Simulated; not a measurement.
Space group I4/mmm (No. 139). a = 3.522 Å, b = 3.522 Å, c = 4.429 Å, α = 90.00°, β = 90.00°, γ = 90.00°
```
atom site symmetry x y z
  Zr    2a     4/mmm  0.0000  0.0000  0.0000
   H    4d      -4m2  0.0000  0.5000  0.2500
```

Equation of state of this ZrH₂ structure (not necessarily the ground state), with shape and atoms relaxed at each volume where symmetry leaves them free. It has no gap at any of these volumes. Computed with DFT r2SCAN, scalar-relativistic, plane waves, PAW.

Plane waves to 500 eV, a k mesh through Γ of 16×16×16 on the computed 3-atom cell and Gaussian smearing (0.10 eV); no spin polarisation.

```tsv
V (Å³/atom)	E − E(largest V) (meV/atom)	P (GPa)
8.607	2.76	9.52
8.881	-9.12	4.43
9.156	-12.84	0.01
9.431	-9.48	-3.81
9.705	0.00	-7.13
```

Fit a third-order Birch–Murnaghan equation to E(V).

V0 = 9.16 Å³/atom, B0 = 137 GPa, B0' = 3.8.

Cost: 5 runs of about 5.6 core-minutes in all, on Arm Neoverse V1 (shared hosts).